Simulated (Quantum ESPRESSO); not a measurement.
# SiO2 (P4_2/mnm) in Quantum ESPRESSO: further runs

Runs on SiO2. Level: PBE. Tasks: phonons.

Program: Quantum ESPRESSO 7.5. These are calculated values, not measurements. Logs are shortened: lines on timing, memory, paths and dates and some standing lists are left out, and cuts for length are marked.

**1. The structure**

It takes space group P4_2/mnm (No. 136, tetragonal). The conventional cell has a = 4.233 Å, b = 4.233 Å, c = 2.693 Å, α = 90.00°, β = 90.00°, γ = 90.00°. Around Si (site symmetry mmm) lie 6 O at 1.78 to 1.84 Å. Around O (site symmetry m2m) lie 3 Si at 1.78 to 1.84 Å.

The cell comes from a database or a generator and needn't be the stable form of this composition.

**2. Phonons, PBE, target pressure -3 GPa, at which the enthalpy is minimised**

pw.in reads:

```
&CONTROL
  calculation = 'scf'
  prefix = 'pwscf'
  outdir = './tmp'
  pseudo_dir = './pseudo'
  tprnfor = .true.
  tstress = .true.
  disk_io = 'low'
/
&SYSTEM
  ibrav = 0
  celldm(1) = 8
  nat = 6
  ntyp = 2
  ecutwfc = 84
  nbnd = 24
  occupations = 'smearing'
  smearing = 'fd'
  degauss = 0.00367493
/
&ELECTRONS
  conv_thr = 1.2d-09
  electron_maxstep = 120
  mixing_beta = 0.5
/
ATOMIC_SPECIES
Si    28.0850 Si.upf
O     15.9990 O.upf
CELL_PARAMETERS alat
  0.9999412561570   0.0000000000000   0.0000000000000
  0.0000000000000   0.9999412561570   0.0000000000000
  0.0000000000000   0.0000000000000   0.6362459835061
ATOMIC_POSITIONS crystal
Si     0.0000000000    0.0000000000    0.0000000000
Si     0.5000000000    0.5000000000    0.5000000000
O      0.8068390000    0.1931610000    0.5000000000
O      0.3068390000    0.3068390000    0.0000000000
O      0.1931610000    0.8068390000    0.5000000000
O      0.6931610000    0.6931610000    0.0000000000
K_POINTS automatic
2 2 4 1 1 1
```

relax.in reads:

```
&CONTROL
  calculation = 'vc-relax'
  prefix = 'pwscf'
  outdir = './tmp'
  pseudo_dir = './pseudo'
  tprnfor = .true.
  tstress = .true.
  disk_io = 'low'
  nstep = 40
  forc_conv_thr = 0.0001
  etot_conv_thr = 1d-06
/
&SYSTEM
  ibrav = 0
  celldm(1) = 8
  nat = 6
  ntyp = 2
  ecutwfc = 84
  nbnd = 24
  occupations = 'smearing'
  smearing = 'fd'
  degauss = 0.00367493
/
&ELECTRONS
  conv_thr = 1.2d-09
  electron_maxstep = 120
  mixing_beta = 0.5
/
&IONS
  ion_dynamics = 'bfgs'
/
&CELL
  cell_dynamics = 'bfgs'
  press = -30
  press_conv_thr = 0.2
/
ATOMIC_SPECIES
Si    28.0850 Si.upf
O     15.9990 O.upf
CELL_PARAMETERS alat
  0.9999412561570   0.0000000000000   0.0000000000000
  0.0000000000000   0.9999412561570   0.0000000000000
  0.0000000000000   0.0000000000000   0.6362459835061
ATOMIC_POSITIONS crystal
Si     0.0000000000    0.0000000000    0.0000000000
Si     0.5000000000    0.5000000000    0.5000000000
O      0.8068390000    0.1931610000    0.5000000000
O      0.3068390000    0.3068390000    0.0000000000
O      0.1931610000    0.8068390000    0.5000000000
O      0.6931610000    0.6931610000    0.0000000000
K_POINTS automatic
2 2 4 1 1 1
```

scf2.in reads:

```
&CONTROL
  calculation = 'scf'
  prefix = 'pwscf'
  outdir = './tmp'
  pseudo_dir = './pseudo'
  tprnfor = .true.
  tstress = .true.
  disk_io = 'low'
/
&SYSTEM
  ibrav = 0
  celldm(1) = 8
  nat = 6
  ntyp = 2
  ecutwfc = 84
  nbnd = 24
  occupations = 'fixed'
/
&ELECTRONS
  conv_thr = 1d-13
  electron_maxstep = 120
  mixing_beta = 0.5
  startingpot = 'file'
  startingwfc = 'file'
/
ATOMIC_SPECIES
Si    28.0850 Si.upf
O     15.9990 O.upf
CELL_PARAMETERS alat
  1.0038836001526   0.0000000000000   0.0000000000000
  0.0000000000000   1.0038836001526   0.0000000000000
  0.0000000000000   0.0000000000000   0.6362499761195
ATOMIC_POSITIONS crystal
Si     0.0000000000    0.0000000000    0.0000000000
Si     0.5000000000    0.5000000000    0.5000000000
O      0.8073308074    0.1926691926    0.5000000000
O      0.3073308074    0.3073308074    0.0000000000
O      0.1926691926    0.8073308074    0.5000000000
O      0.6926691926    0.6926691926    0.0000000000
K_POINTS automatic
2 2 4 1 1 1
```

ph.in reads:

```
phonons of SiO2
&INPUTPH
  prefix = 'pwscf'
  outdir = './tmp'
  tr2_ph = 1d-18
  fildyn = 'dyn'
  niter_ph = 90
  alpha_mix(1) = 0.7
  epsil = .true.
/
0.0000000000 0.0000000000 0.0000000000
```

dynmat.in reads:

```
&INPUT
  fildyn = 'dyn'
  asr = 'crystal'
  lperm = .true.
  filout = 'dynmat.disp'
  fileig = 'dynmat.eig'
/
```

dynmat_lo.in reads:

```
&INPUT
  fildyn = 'dyn'
  asr = 'crystal'
  filout = 'dynmat_lo.disp'
  fileig = 'dynmat_lo.eig'
  q(1) = 0
  q(2) = 0
  q(3) = 1
/
```

Potentials or basis: PseudoDojo 0.4.1 SR PBE standard.

Started as:

```console
OMP_NUM_THREADS=1 pw.x -in pw.in > pw.out
OMP_NUM_THREADS=1 pw.x -in relax.in > relax.out
OMP_NUM_THREADS=1 pw.x -in scf2.in > scf2.out
OMP_NUM_THREADS=1 ph.x -in ph.in > ph.out
OMP_NUM_THREADS=1 dynmat.x -in dynmat.in > dynmat.out
OMP_NUM_THREADS=1 dynmat.x -in dynmat_lo.in > dynmat_lo.out
```

pw.out:

```text
This program is part of the open-source Quantum ESPRESSO suite
     for quantum simulation of materials; please cite
         "P. Giannozzi et al., J. Phys.:Condens. Matter 21 395502 (2009);
         "P. Giannozzi et al., J. Phys.:Condens. Matter 29 465901 (2017);
         "P. Giannozzi et al., J. Chem. Phys. 152 154105 (2020);
     in publications or presentations arising from this work. More details at

     Message from routine setup:
     using ibrav=0 with symmetry is DISCOURAGED, use correct ibrav instead

     G-vector sticks info
     --------------------
     sticks:   dense  smooth     PW     G-vecs:    dense   smooth      PW
     Sum        1709    1709    481                33889    33889    5039

     Using Slab Decomposition

     bravais-lattice index     =            0
     lattice parameter (alat)  =       8.0000  a.u.
     unit-cell volume          =     325.7197 (a.u.)^3
     number of atoms/cell      =            6
     number of atomic types    =            2
     number of electrons       =        32.00
     number of Kohn-Sham states=           24
     kinetic-energy cutoff     =      84.0000  Ry
     charge density cutoff     =     336.0000  Ry
     scf convergence threshold =      1.2E-09
     mixing beta               =       0.5000
     number of iterations used =            8  plain     mixing
     Exchange-correlation= PBE
                           (   1   4   3   4   0   0   0)

     celldm(1)=   8.000000  celldm(2)=   0.000000  celldm(3)=   0.000000
     celldm(4)=   0.000000  celldm(5)=   0.000000  celldm(6)=   0.000000

     crystal axes: (cart. coord. in units of alat)
               a(1) = (   0.999941   0.000000   0.000000 )
               a(2) = (   0.000000   0.999941   0.000000 )
               a(3) = (   0.000000   0.000000   0.636246 )

     reciprocal axes: (cart. coord. in units 2 pi/alat)
               b(1) = (  1.000059  0.000000  0.000000 )
               b(2) = (  0.000000  1.000059  0.000000 )
               b(3) = (  0.000000  0.000000  1.571719 )

     PseudoPot. # 1 for Si read from file:
     Si.upf
     Pseudo is Norm-conserving + core correction, Zval =  4.0
     Generated using ONCVPSP code by D. R. Hamann
     Using radial grid of 1510 points,  6 beta functions with:
                l(1) =   0
                l(2) =   0
                l(3) =   1
                l(4) =   1
                l(5) =   2
                l(6) =   2

     PseudoPot. # 2 for O  read from file:
     O.upf
     Pseudo is Norm-conserving + core correction, Zval =  6.0
     Generated using ONCVPSP code by D. R. Hamann
     Using radial grid of  936 points,  5 beta functions with:
                l(1) =   0
                l(2) =   0
                l(3) =   1
                l(4) =   1
                l(5) =   2

     atomic species   valence    mass     pseudopotential
     Si                4.00    28.08500     Si( 1.00)
     O                 6.00    15.99900     O ( 1.00)

     16 Sym. Ops., with inversion, found ( 8 have fractional translation)

   Cartesian axes

     site n.     atom                  positions (alat units)
         1        Si     tau(   1) = (   0.0000000   0.0000000   0.0000000  )
         2        Si     tau(   2) = (   0.4999706   0.4999706   0.3181230  )
         3        O      tau(   3) = (   0.8067916   0.1931497   0.3181230  )
         4        O      tau(   4) = (   0.3068210   0.3068210   0.0000000  )
         5        O      tau(   5) = (   0.1931497   0.8067916   0.3181230  )
         6        O      tau(   6) = (   0.6931203   0.6931203   0.0000000  )

     number of k points=     2  Fermi-Dirac smearing, width (Ry)=  0.0037
                       cart. coord. in units 2pi/alat
        k(    1) = (   0.2500147   0.2500147   0.1964649), wk =   1.0000000
        k(    2) = (   0.2500147   0.2500147   0.5893947), wk =   1.0000000

     Dense  grid:    33889 G-vectors     FFT dimensions: (  48,  48,  30)

     Initial potential from superposition of free atoms

     starting charge      31.9988, renormalised to      32.0000
     Starting wfcs are   24 randomized atomic wfcs

     Self-consistent Calculation

     iteration #  1     ecut=    84.00 Ry     beta= 0.50
     Davidson diagonalization with overlap
     ethr =  1.00E-02,  avg # of iterations =  3.0

     total energy              =    -149.42949561 Ry
     estimated scf accuracy    <       1.11393972 Ry

     iteration #  2     ecut=    84.00 Ry     beta= 0.50
     Davidson diagonalization with overlap
     ethr =  3.48E-03,  avg # of iterations =  3.5

     total energy              =    -149.72752066 Ry
     estimated scf accuracy    <       0.07815668 Ry

     iteration #  3     ecut=    84.00 Ry     beta= 0.50
     Davidson diagonalization with overlap
     ethr =  2.44E-04,  avg # of iterations =  8.5

     total energy              =    -149.73739254 Ry
     estimated scf accuracy    <       0.00846475 Ry

     iteration #  4     ecut=    84.00 Ry     beta= 0.50
     Davidson diagonalization with overlap
     ethr =  2.65E-05,  avg # of iterations =  2.0

     total energy              =    -149.73792771 Ry
     estimated scf accuracy    <       0.00117865 Ry

     iteration #  5     ecut=    84.00 Ry     beta= 0.50
     Davidson diagonalization with overlap
     ethr =  3.68E-06,  avg # of iterations =  5.0

     total energy              =    -149.73818633 Ry
     estimated scf accuracy    <       0.00001307 Ry

     iteration #  6     ecut=    84.00 Ry     beta= 0.50
     Davidson diagonalization with overlap
     ethr =  4.08E-08,  avg # of iterations =  2.0

     total energy              =    -149.73818837 Ry
     estimated scf accuracy    <       0.00000145 Ry

     iteration #  7     ecut=    84.00 Ry     beta= 0.50
     Davidson diagonalization with overlap
     ethr =  4.52E-09,  avg # of iterations =  2.0

     total energy              =    -149.73818880 Ry
     estimated scf accuracy    <       0.00000055 Ry

     iteration #  8     ecut=    84.00 Ry     beta= 0.50
     Davidson diagonalization with overlap
     ethr =  1.71E-09,  avg # of iterations =  2.0

     total energy              =    -149.73818894 Ry
     estimated scf accuracy    <       0.00000001 Ry

     iteration #  9     ecut=    84.00 Ry     beta= 0.50
     Davidson diagonalization with overlap
     ethr =  3.87E-11,  avg # of iterations =  1.5

     total energy              =    -149.73818893 Ry
     estimated scf accuracy    <          9.2E-09 Ry

     iteration # 10     ecut=    84.00 Ry     beta= 0.50
     Davidson diagonalization with overlap
     ethr =  2.86E-11,  avg # of iterations =  2.0

     End of self-consistent calculation

          k = 0.2500 0.2500 0.1965 (  4234 PWs)   bands (ev):

   -11.3502  -9.7726  -8.7309  -8.0775   0.4663   2.3602   3.9594   4.6256
     5.2492   5.4393   6.4130   6.4481   6.8520   7.9881   8.5780   9.2783
    16.8376  18.1315  19.2236  20.0089  21.1939  22.0775  22.5885  23.3877

          k = 0.2500 0.2500 0.5894 (  4231 PWs)   bands (ev):

   -10.0796  -9.1656  -8.1446  -8.0784   0.1641   1.2600   2.5482   3.0664
     3.4220   4.9640   5.2476   6.8970   7.0856   7.8245   8.0490   8.6894
    17.6177  18.4611  20.3376  21.6094  22.2361  22.2771  23.0821  23.5511

     the Fermi energy is    15.0757 ev

!    total energy              =    -149.73818893 Ry
     estimated scf accuracy    <          1.7E-11 Ry
     smearing contrib. (-TS)   =      -0.00000000 Ry
     internal energy E=F+TS    =    -149.73818893 Ry

     The total energy is F=E-TS. E is the sum of the following terms:
     one-electron contribution =     -14.91583047 Ry
     hartree contribution      =      32.00651979 Ry
     xc contribution           =     -40.58170575 Ry
     ewald contribution        =    -126.24717250 Ry

     convergence has been achieved in  10 iterations

     Forces acting on atoms (cartesian axes, Ry/au):

     atom    1 type  1   force =     0.00000000    0.00000000   -0.00000000
     atom    2 type  1   force =     0.00000000    0.00000000    0.00000000
     atom    3 type  2   force =     0.00014941   -0.00014941    0.00000000
     atom    4 type  2   force =     0.00014941    0.00014941   -0.00000000
     atom    5 type  2   force =    -0.00014941    0.00014941    0.00000000
     atom    6 type  2   force =    -0.00014941   -0.00014941    0.00000000

     Total force =     0.000423     Total SCF correction =     0.000009

     Computing stress (Cartesian axis) and pressure

          total   stress  (Ry/bohr**3)                   (kbar)     P=      -11.66
  -0.00006287   0.00000000   0.00000000           -9.25        0.00        0.00
   0.00000000  -0.00006287   0.00000000            0.00       -9.25        0.00
   0.00000000   0.00000000  -0.00011214            0.00        0.00      -16.50

=------------------------------------------------------------------------------=
   JOB DONE.
=------------------------------------------------------------------------------=
```

Run time: 1.8 min. Hardware: 1 thread of Intel Xeon 6975P-C (Granite Rapids), shared host; peak memory 0.09 GiB.

Results:

```yaml
Free_energy: -2037.2873 eV
Relaxed_volume: 8.11 Å³/atom
Relaxed_cell: a = 4.250 Å, b = 4.250 Å, c = 2.694 Å, α = 90.00°, β = 90.00°, γ = 90.00°
Space_group_after_relaxing_to_0.05_Å: P4_2/mnm (No. 136)
Pressure_after_relaxing: -3.0 GPa
Electronic_dielectric_tensor_diagonal: 3.36, 3.36, 3.47
Born_charges_mean_of_the_diagonal: Si +3.92; O -1.93 e
Highest_phonon_frequency_at_Γ_LO-TO_splitting_left_out: 895 cm⁻¹
Static_dielectric_tensor_diagonal: 13.17, 13.17, 9.09
```

The path:
```
step  energy change (eV)  largest force (eV/Å)  pressure (GPa)  volume (Å³)
   1              0.0000                0.0054           -1.17        48.27
   2              0.0068                0.0738           -3.80        48.72
   3              0.0042                0.0351           -3.04        48.62
   4              0.0042                0.0098           -2.90        48.62
   5              0.0046                0.0003           -2.97        48.64
   6              0.0047                0.0001           -3.00        48.65
```

Final structure:
```
Si O
1.0
     4.24986    0.00000    0.00000
     0.00000    4.24986    0.00000
     0.00000    0.00000    2.69351
Si O
2 4
Cartesian
  0.0000 0.0000 0.0000
  2.1249 2.1249 1.3468
  3.4310 0.8188 1.3468
  1.3061 1.3061 0.0000
  0.8188 3.4310 1.3468
  2.9437 2.9437 0.0000
```

Phonon frequencies in cm⁻¹ (negative: imaginary):
```
              q point                                                         frequencies
(0.000, 0.000, 0.000)  6 6 38 223 370 421 421 525 525 559 559 571 628 712 723 794 794 895
```

Electronic dielectric tensor:
```
3.36 0.00 0.00
0.00 3.36 0.00
0.00 0.00 3.47
```

Born effective charge tensors (e):
atom 1, Si
```
3.83 0.41 0.00
0.41 3.83 0.00
0.00 0.00 4.08
```
atom 2, Si
```
 3.83 -0.41  0.00
-0.41  3.83  0.00
 0.00  0.00  4.08
```
atom 3, O
```
-1.91  0.59  0.00
 0.59 -1.91  0.00
 0.00  0.00 -1.98
```
atom 4, O
```
-1.91 -0.59  0.00
-0.59 -1.91  0.00
 0.00  0.00 -1.98
```
atom 5, O
```
-1.91  0.59  0.00
 0.59 -1.91  0.00
 0.00  0.00 -1.98
```
atom 6, O
```
-1.91 -0.59  0.00
-0.59 -1.91  0.00
 0.00  0.00 -1.98
```

Optical modes at Γ, degenerate ones joined, polar ones without the macroscopic field:
| cm⁻¹ | components | symmetry | active in | IR intensity, summed ((D/Å)²/amu) |
| --- | --- | --- | --- | --- |
| 223 | 1 | B1g | Raman | 0.00 |
| 370 | 1 | B1u | silent | 0.00 |
| 421 | 2 | Eu | IR | 72.97 |
| 525 | 2 | Eu | IR | 0.60 |
| 559 | 2 | Eg | Raman | 0.00 |
| 571 | 1 | A2g | silent | 0.00 |
| 627 | 1 | A2u | IR | 50.44 |
| 712 | 1 | A1g | Raman | 0.00 |
| 723 | 1 | B1u | silent | 0.00 |
| 794 | 2 | Eu | IR | 21.25 |
| 895 | 1 | B2g | Raman | 0.00 |

Zone-centre frequencies without and with the macroscopic field along z (cm⁻¹):
|  | optical modes in rising order |
| --- | --- |
| without | 223 370 421 421 525 525 559 559 571 627 712 723 794 794 895 |
| with the field | 223 370 421 421 525 525 559 559 571 712 723 794 794 895 1015 |

Static dielectric tensor, electrons and zone-centre modes:
```
13.17  0.00  0.00
 0.00 13.17  0.00
 0.00  0.00  9.09
```

Caveat: the k mesh is coarse (spacing up to 0.74 Å⁻¹), so the values aren't converged; the mesh is thin for the dielectric tensor, Born charges and intensities, which usually come out too large; before the sum rule the acoustic modes lie tens of cm⁻¹ from zero, a sign that the density grid also shifts the optical modes; the Born charges break their sum rule by 0.10 e, a sign of too thin a mesh.

(Part 1 of 4 ends here.)
